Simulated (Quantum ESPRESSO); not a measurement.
# Sn2Ir (Fm-3m) in Quantum ESPRESSO: phonons with PBEsol

Aim: the phonons of Sn2Ir with PBEsol.

All numbers are computed with Quantum ESPRESSO 7.5; they aren't measurements. Logs are shortened: lines on timing, memory, paths and dates and some standing lists are left out, and cuts for length are marked.

### 1 Starting point

Symmetry: Fm-3m, No. 225, cubic system. The conventional cell has a = 6.338 Å, b = 6.338 Å, c = 6.338 Å, α = 90.00°, β = 90.00°, γ = 90.00°. Ir (site symmetry m-3m) has 8 Sn at 2.74 Å as nearest neighbours. Sn (site symmetry -43m) has 4 Ir at 2.74 Å as nearest neighbours.

### 2 Phonons, PBEsol

Contents of pw.in:

```
&CONTROL
  calculation = 'scf'
  prefix = 'pwscf'
  outdir = './tmp'
  pseudo_dir = './pseudo'
  tprnfor = .true.
  tstress = .true.
  disk_io = 'low'
/
&SYSTEM
  ibrav = 0
  nat = 3
  ntyp = 2
  ecutwfc = 72
  nbnd = 31
  input_dft = 'pbesol'
  occupations = 'smearing'
  smearing = 'mv'
  degauss = 0.00999582
/
&ELECTRONS
  conv_thr = 6d-10
  electron_maxstep = 120
  mixing_beta = 0.5
/
ATOMIC_SPECIES
Ir   192.2170 Ir.upf
Sn   118.7100 Sn.upf
CELL_PARAMETERS angstrom
   0.0000000000    3.1690000000    3.1690000000
   3.1690000000    0.0000000000    3.1690000000
   3.1690000000    3.1690000000    0.0000000000
ATOMIC_POSITIONS crystal
Ir     0.0000000000    0.0000000000    0.0000000000
Sn     0.7500000000    0.7500000000    0.7500000000
Sn     0.2500000000    0.2500000000    0.2500000000
K_POINTS automatic
7 7 7 0 0 0
```

Contents of relax.in:

```
&CONTROL
  calculation = 'vc-relax'
  prefix = 'pwscf'
  outdir = './tmp'
  pseudo_dir = './pseudo'
  tprnfor = .true.
  tstress = .true.
  disk_io = 'low'
  nstep = 40
  forc_conv_thr = 0.0001
  etot_conv_thr = 1d-06
/
&SYSTEM
  ibrav = 0
  nat = 3
  ntyp = 2
  ecutwfc = 72
  nbnd = 31
  input_dft = 'pbesol'
  occupations = 'smearing'
  smearing = 'mv'
  degauss = 0.00999582
/
&ELECTRONS
  conv_thr = 6d-10
  electron_maxstep = 120
  mixing_beta = 0.5
/
&IONS
  ion_dynamics = 'bfgs'
/
&CELL
  cell_dynamics = 'bfgs'
  press = 0
  press_conv_thr = 0.2
/
ATOMIC_SPECIES
Ir   192.2170 Ir.upf
Sn   118.7100 Sn.upf
CELL_PARAMETERS angstrom
   0.0000000000    3.1690000000    3.1690000000
   3.1690000000    0.0000000000    3.1690000000
   3.1690000000    3.1690000000    0.0000000000
ATOMIC_POSITIONS crystal
Ir     0.0000000000    0.0000000000    0.0000000000
Sn     0.7500000000    0.7500000000    0.7500000000
Sn     0.2500000000    0.2500000000    0.2500000000
K_POINTS automatic
7 7 7 0 0 0
```

Contents of scf2.in:

```
&CONTROL
  calculation = 'scf'
  prefix = 'pwscf'
  outdir = './tmp'
  pseudo_dir = './pseudo'
  tprnfor = .true.
  tstress = .true.
  disk_io = 'low'
/
&SYSTEM
  ibrav = 0
  nat = 3
  ntyp = 2
  ecutwfc = 72
  nbnd = 31
  input_dft = 'pbesol'
  occupations = 'smearing'
  smearing = 'mv'
  degauss = 0.00999582
/
&ELECTRONS
  conv_thr = 1d-13
  electron_maxstep = 120
  mixing_beta = 0.5
  startingpot = 'file'
  startingwfc = 'file'
/
ATOMIC_SPECIES
Ir   192.2170 Ir.upf
Sn   118.7100 Sn.upf
CELL_PARAMETERS angstrom
   0.0000000000    3.1755138380    3.1755138380
   3.1755138380    0.0000000000    3.1755138380
   3.1755138380    3.1755138380    0.0000000000
ATOMIC_POSITIONS crystal
Ir     0.0000000000    0.0000000000    0.0000000000
Sn     0.7500000000    0.7500000000    0.7500000000
Sn     0.2500000000    0.2500000000    0.2500000000
K_POINTS automatic
7 7 7 0 0 0
```

Contents of ph.in:

```
phonons of Sn2Ir
&INPUTPH
  prefix = 'pwscf'
  outdir = './tmp'
  tr2_ph = 1d-18
  fildyn = 'dyn'
  niter_ph = 90
  alpha_mix(1) = 0.4
/
0.0000000000 0.0000000000 0.0000000000
```

Contents of dynmat.in:

```
&INPUT
  fildyn = 'dyn'
  asr = 'crystal'
  filout = 'dynmat.disp'
  fileig = 'dynmat.eig'
/
```

Potentials or basis: PseudoDojo 0.4.1 SR PBE standard.

Command:

```
$ OMP_NUM_THREADS=1 pw.x -in pw.in > pw.out
$ OMP_NUM_THREADS=1 pw.x -in relax.in > relax.out
$ OMP_NUM_THREADS=1 pw.x -in scf2.in > scf2.out
$ OMP_NUM_THREADS=1 ph.x -in ph.in > ph.out
$ OMP_NUM_THREADS=1 dynmat.x -in dynmat.in > dynmat.out
```

pw.out:

```text
This program is part of the open-source Quantum ESPRESSO suite
     for quantum simulation of materials; please cite
         "P. Giannozzi et al., J. Phys.:Condens. Matter 21 395502 (2009);
         "P. Giannozzi et al., J. Phys.:Condens. Matter 29 465901 (2017);
         "P. Giannozzi et al., J. Chem. Phys. 152 154105 (2020);
     in publications or presentations arising from this work. More details at

     IMPORTANT: XC functional enforced from input :
     Exchange-correlation= PBESOL
                           (   1   4  10   8   0   0   0)
     Any further DFT definition will be discarded
     Please, verify this is what you really want

     Message from routine setup:
     using ibrav=0 with symmetry is DISCOURAGED, use correct ibrav instead

     G-vector sticks info
     --------------------
     sticks:   dense  smooth     PW     G-vecs:    dense   smooth      PW
     Sum        1417    1417    421                35557    35557    5577

     Using Slab Decomposition

     bravais-lattice index     =            0
     lattice parameter (alat)  =       8.4691  a.u.
     unit-cell volume          =     429.5298 (a.u.)^3
     number of atoms/cell      =            3
     number of atomic types    =            2
     number of electrons       =        45.00
     number of Kohn-Sham states=           31
     kinetic-energy cutoff     =      72.0000  Ry
     charge density cutoff     =     288.0000  Ry
     scf convergence threshold =      6.0E-10
     mixing beta               =       0.5000
     number of iterations used =            8  plain     mixing
     Exchange-correlation= PBESOL
                           (   1   4  10   8   0   0   0)

     celldm(1)=   8.469077  celldm(2)=   0.000000  celldm(3)=   0.000000
     celldm(4)=   0.000000  celldm(5)=   0.000000  celldm(6)=   0.000000

     crystal axes: (cart. coord. in units of alat)
               a(1) = (   0.000000   0.707107   0.707107 )
               a(2) = (   0.707107   0.000000   0.707107 )
               a(3) = (   0.707107   0.707107   0.000000 )

     reciprocal axes: (cart. coord. in units 2 pi/alat)
               b(1) = ( -0.707107  0.707107  0.707107 )
               b(2) = (  0.707107 -0.707107  0.707107 )
               b(3) = (  0.707107  0.707107 -0.707107 )

     PseudoPot. # 1 for Ir read from file:
     Ir.upf
     Pseudo is Norm-conserving + core correction, Zval = 17.0
     Generated using ONCVPSP code by D. R. Hamann
     Using radial grid of 1310 points,  8 beta functions with:
                l(1) =   0
                l(2) =   0
                l(3) =   1
                l(4) =   1
                l(5) =   2
                l(6) =   2
                l(7) =   3
                l(8) =   3

     PseudoPot. # 2 for Sn read from file:
     Sn.upf
     Pseudo is Norm-conserving + core correction, Zval = 14.0
     Generated using ONCVPSP code by D. R. Hamann
     Using radial grid of 1628 points,  6 beta functions with:
                l(1) =   0
                l(2) =   0
                l(3) =   1
                l(4) =   1
                l(5) =   2
                l(6) =   2

     atomic species   valence    mass     pseudopotential
     Ir               17.00   192.21700     Ir( 1.00)
     Sn               14.00   118.71000     Sn( 1.00)

     48 Sym. Ops., with inversion, found

   Cartesian axes

     site n.     atom                  positions (alat units)
         1        Ir     tau(   1) = (   0.0000000   0.0000000   0.0000000  )
         2        Sn     tau(   2) = (   1.0606602   1.0606602   1.0606602  )
         3        Sn     tau(   3) = (   0.3535534   0.3535534   0.3535534  )

     number of k points=    20  Marzari-Vanderbilt smearing, width (Ry)=  0.0100
                       cart. coord. in units 2pi/alat
        k(    1) = (   0.0000000   0.0000000   0.0000000), wk =   0.0058309
        k(    2) = (   0.1010153   0.1010153  -0.1010153), wk =   0.0466472
        k(    3) = (   0.2020305   0.2020305  -0.2020305), wk =   0.0466472
        k(    4) = (   0.3030458   0.3030458  -0.3030458), wk =   0.0466472
        k(    5) = (   0.2020305  -0.0000000   0.0000000), wk =   0.0349854
        k(    6) = (   0.3030458   0.1010153  -0.1010153), wk =   0.1399417
[... 12 lines left out ...]
        k(   19) = (  -0.1010153  -0.5050763   0.7071068), wk =   0.1399417
        k(   20) = (   0.0000000  -0.4040610   0.6060915), wk =   0.1399417

     Dense  grid:    35557 G-vectors     FFT dimensions: (  45,  45,  45)

     Initial potential from superposition of free atoms

     starting charge      44.9968, renormalised to      45.0000
     Starting wfcs are   28 randomized atomic wfcs +    3 random wfcs

     Self-consistent Calculation

     iteration #  1     ecut=    72.00 Ry     beta= 0.50
     Davidson diagonalization with overlap
     ethr =  1.00E-02,  avg # of iterations =  4.2

     Threshold (ethr) on eigenvalues was too large:
     Diagonalizing with lowered threshold

     Davidson diagonalization with overlap
     ethr =  6.41E-04,  avg # of iterations =  1.3

     total energy              =    -544.39844775 Ry
     estimated scf accuracy    <       0.28594609 Ry

     iteration #  2     ecut=    72.00 Ry     beta= 0.50
     Davidson diagonalization with overlap
     ethr =  6.35E-04,  avg # of iterations =  2.2
[... 43 lines left out ...]
     total energy              =    -544.51122390 Ry
     estimated scf accuracy    <       0.00000001 Ry

     iteration #  9     ecut=    72.00 Ry     beta= 0.50
     Davidson diagonalization with overlap
     ethr =  2.68E-11,  avg # of iterations =  1.5

     End of self-consistent calculation

          k = 0.0000 0.0000 0.0000 (  4477 PWs)   bands (ev):

   -76.5859 -33.4782 -33.4782 -33.4782  -6.5220  -6.5220  -6.4023  -6.4023
    -6.4023  -6.2416  -6.2416  -6.2416  -6.1061  -6.1061   3.3666  10.5411
    10.5411  10.5411  12.7135  12.8161  12.8161  18.5800  18.5800  18.5800
    18.9070  18.9070  18.9070  19.5251  19.5251  19.5251  20.7785

          k = 0.1010 0.1010-0.1010 (  4444 PWs)   bands (ev):

   -76.5859 -33.4784 -33.4782 -33.4782  -6.5018  -6.5018  -6.4004  -6.3942
    -6.3942  -6.2490  -6.2490  -6.2463  -6.1275  -6.1275   3.6191   9.6868
    10.6677  10.6677  12.7276  12.7276  13.6698  16.0742  17.4644  17.4644
    18.6683  19.1173  19.1173  20.1181  20.4588  20.4588  23.0398
[... 8 lines left out ...]
          k = 0.3030 0.3030-0.3030 (  4437 PWs)   bands (ev):

   -76.5858 -33.4795 -33.4783 -33.4783  -6.3632  -6.3632  -6.3560  -6.3393
    -6.3393  -6.3033  -6.3012  -6.3012  -6.2703  -6.2703   5.4025   7.1074
    11.1321  11.1321  12.2277  12.8290  12.8290  15.0749  15.0749  16.1464
    17.5910  19.1319  19.1319  22.6772  23.5484  23.5484  25.4327

          k = 0.2020-0.0000 0.0000 (  4456 PWs)   bands (ev):

   -76.5859 -33.4785 -33.4782 -33.4782  -6.5179  -6.4747  -6.4100  -6.3874
    -6.3874  -6.2546  -6.2546  -6.2393  -6.1593  -6.1071   3.7051   9.6301
    10.6428  10.6428  12.4851  12.8484  13.9437  16.3508  16.4892  16.4892
    18.7675  19.2656  19.6434  19.6434  21.6044  21.6044  22.7126

          k = 0.3030 0.1010-0.1010 (  4440 PWs)   bands (ev):

   -76.5859 -33.4789 -33.4783 -33.4783  -6.4948  -6.4164  -6.4091  -6.3680
    -6.3674  -6.2740  -6.2727  -6.2450  -6.2217  -6.1295   4.2822   8.7256
    10.8464  10.8795  12.1356  12.8532  13.9028  15.0303  15.4233  16.0931
    18.8151  19.4741  19.7318  19.9169  22.4985  22.9566  25.4842
[... 22 lines left out ...]
          k =-0.0000-0.2020 0.2020 (  4443 PWs)   bands (ev):

   -76.5859 -33.4787 -33.4783 -33.4782  -6.4930  -6.4483  -6.4005  -6.3860
    -6.3719  -6.2703  -6.2569  -6.2497  -6.1852  -6.1348   4.0336   8.9784
    10.6381  10.9480  12.4482  12.7855  14.4187  14.4796  16.2534  17.1567
    18.0285  19.0218  20.0574  20.0931  20.5595  23.0092  24.5840

          k = 0.4041-0.0000 0.0000 (  4452 PWs)   bands (ev):

   -76.5859 -33.4791 -33.4784 -33.4784  -6.5087  -6.4274  -6.3677  -6.3538
    -6.3538  -6.2839  -6.2839  -6.2790  -6.2329  -6.1094   4.7049   8.5986
    10.9957  10.9957  11.2537  12.9234  13.8391  14.4794  14.4794  15.4890
    18.3100  20.6306  20.9750  20.9750  24.2916  24.2916  24.4035

          k = 0.5051 0.1010-0.1010 (  4434 PWs)   bands (ev):

   -76.5858 -33.4794 -33.4785 -33.4784  -6.4861  -6.4242  -6.3407  -6.3337
    -6.3322  -6.3085  -6.3055  -6.3022  -6.2393  -6.1319   5.5573   8.0145
    10.2918  11.2486  11.3034  12.7008  12.9262  13.7679  14.0418  16.2806
    18.7030  20.8225  21.1755  21.5551  24.9801  25.4079  25.4390

          k =-0.1010-0.5051 0.5051 (  4433 PWs)   bands (ev):

   -76.5858 -33.4793 -33.4788 -33.4784  -6.4321  -6.3984  -6.3937  -6.3381
    -6.3263  -6.3098  -6.3057  -6.2626  -6.2490  -6.1921   6.5661   7.1397
     9.7341  11.0687  11.6116  12.4802  12.7538  13.6495  14.0035  16.8463
    19.8999  20.0947  20.5371  22.1678  23.4225  24.5648  26.5878

          k = 0.0000-0.4041 0.4041 (  4432 PWs)   bands (ev):

   -76.5858 -33.4791 -33.4789 -33.4783  -6.4340  -6.3723  -6.3555  -6.3492
    -6.3480  -6.3006  -6.2898  -6.2788  -6.2767  -6.2027   5.8549   7.5016
    10.0794  11.3919  11.8091  11.9556  13.2093  13.3967  14.9115  17.1843
    18.4779  19.7968  20.9305  22.4014  22.8298  22.9985  25.8259

          k = 0.6061-0.0000 0.0000 (  4436 PWs)   bands (ev):

   -76.5858 -33.4796 -33.4785 -33.4785  -6.5013  -6.4411  -6.3728  -6.3262
    -6.3262  -6.3076  -6.3076  -6.2816  -6.2289  -6.1112   6.2187   8.0610
     9.1167  11.6798  11.6798  12.8686  12.9122  12.9122  12.9858  16.1915
    18.2777  22.7146  22.7146  22.8056  24.4447  25.4410  26.4602

          k =-0.0000-0.6061 0.6061 (  4412 PWs)   bands (ev):

   -76.5858 -33.4796 -33.4786 -33.4785  -6.4823  -6.4308  -6.3922  -6.3203
    -6.3177  -6.3162  -6.3161  -6.2603  -6.2372  -6.1330   6.7939   7.7470
     8.7081  11.3703  11.9342  12.3952  12.5652  13.2739  13.2866  16.5336
    18.6894  21.8748  21.9572  23.5905  24.1577  25.7455  25.9344

          k = 0.4041 0.2020 0.0000 (  4441 PWs)   bands (ev):

   -76.5858 -33.4791 -33.4785 -33.4783  -6.4772  -6.4082  -6.3541  -6.3481
    -6.3371  -6.3047  -6.2952  -6.2833  -6.2485  -6.1471   5.0006   8.1549
    10.6596  11.3428  11.5175  12.7580  12.9735  14.0231  15.1899  16.5260
    18.5372  19.6481  20.0489  21.4349  23.0045  24.5856  25.3865

          k =-0.2020-0.4041 0.6061 (  4423 PWs)   bands (ev):

   -76.5858 -33.4793 -33.4788 -33.4784  -6.4333  -6.3864  -6.3688  -6.3444
    -6.3314  -6.3054  -6.3027  -6.2700  -6.2680  -6.1971   6.0497   7.3426
    10.4718  10.6806  11.6963  12.4317  12.9378  13.5618  14.5385  17.2873
    18.4129  20.4139  20.6193  21.7460  22.9086  24.7447  26.4707

          k =-0.1010-0.5051 0.7071 (  4413 PWs)   bands (ev):

   -76.5858 -33.4794 -33.4787 -33.4785  -6.4695  -6.4181  -6.3853  -6.3322
    -6.3238  -6.3109  -6.3078  -6.2627  -6.2456  -6.1505   6.4385   7.7043
     9.3839  10.7509  11.9359  12.4482  12.8894  13.0019  13.9731  16.8850
    19.0113  20.1684  21.9610  23.1857  23.5637  25.4962  26.4765

          k = 0.0000-0.4041 0.6061 (  4413 PWs)   bands (ev):

   -76.5858 -33.4792 -33.4790 -33.4785  -6.4285  -6.4174  -6.3911  -6.3596
    -6.3202  -6.3136  -6.2892  -6.2655  -6.2225  -6.2006   7.0407   7.1312
     9.3837  10.3517  12.2315  12.2424  12.7632  13.1336  14.1515  17.5928
    18.9692  20.2959  21.4663  21.6805  23.8119  25.7436  26.1885

     the Fermi energy is    14.9205 ev

!    total energy              =    -544.51122390 Ry
     estimated scf accuracy    <          7.6E-11 Ry
     smearing contrib. (-TS)   =       0.00028000 Ry
     internal energy E=F+TS    =    -544.51150390 Ry

     The total energy is F=E-TS. E is the sum of the following terms:
     one-electron contribution =    -166.84880999 Ry
     hartree contribution      =     113.42636845 Ry
     xc contribution           =    -130.99228565 Ry
     ewald contribution        =    -360.09677671 Ry

     convergence has been achieved in   9 iterations

     Forces acting on atoms (cartesian axes, Ry/au):

     atom    1 type  1   force =     0.00000000    0.00000000    0.00000000
     atom    2 type  2   force =    -0.00000000    0.00000000    0.00000000
     atom    3 type  2   force =    -0.00000000   -0.00000000    0.00000000

     Total force =     0.000000     Total SCF correction =     0.000000

     Computing stress (Cartesian axis) and pressure

          total   stress  (Ry/bohr**3)                   (kbar)     P=        8.14
   0.00005534   0.00000000   0.00000000            8.14        0.00        0.00
   0.00000000   0.00005534  -0.00000000            0.00        8.14       -0.00
   0.00000000  -0.00000000   0.00005534            0.00       -0.00        8.14

=------------------------------------------------------------------------------=
   JOB DONE.
=------------------------------------------------------------------------------=
```

It took 33 min on 1 thread of Arm Neoverse V1, shared host; peak memory 0.13 GiB.

Results:

- Free energy: -7408.4537 eV
- Relaxed volume: 21.35 Å³/atom
- Relaxed cell: a = 4.491 Å, b = 4.491 Å, c = 4.491 Å, α = 60.00°, β = 60.00°, γ = 60.00°
- Space group after relaxing (to 0.05 Å): Fm-3m (No. 225)
- Pressure after relaxing: 0.0 GPa
- Band gap on the k mesh: none (metal or under the smearing width)
- Highest phonon frequency at Γ: 165 cm⁻¹

The path:
| step | energy change (eV) | largest force (eV/Å) | pressure (GPa) | volume (Å³) |
| --- | --- | --- | --- | --- |
| 1 | 0.0000 | 0.0000 | 0.81 | 63.65 |
| 2 | -0.0009 | 0.0000 | 0.26 | 63.91 |
| 3 | -0.0010 | 0.0000 | 0.01 | 64.04 |
| 4 | -0.0010 | 0.0000 | 0.00 | 64.04 |

Final structure:
```xyz
3
Lattice="0.0000 3.1755 3.1755 3.1755 0.0000 3.1755 3.1755 3.1755 0.0000" Properties=species:S:1:pos:R:3 pbc="T T T"
Ir    0.0000    0.0000    0.0000
Sn    4.7633    4.7633    4.7633
Sn    1.5878    1.5878    1.5878
```

Phonon frequencies in cm⁻¹ (negative: imaginary):
```csv
q point,frequencies
"(0.000, 0.000, 0.000)",-4 -4 -4 147 147 147 165 165 165
```

Optical modes at Γ, degenerate ones joined:
| cm⁻¹ | components | symmetry | active in |
| --- | --- | --- | --- |
| 147 | 3 | T1u | IR |
| 165 | 3 | T2g | Raman |

Caveat: the potentials were made for another functional, which shifts forces and pressure.
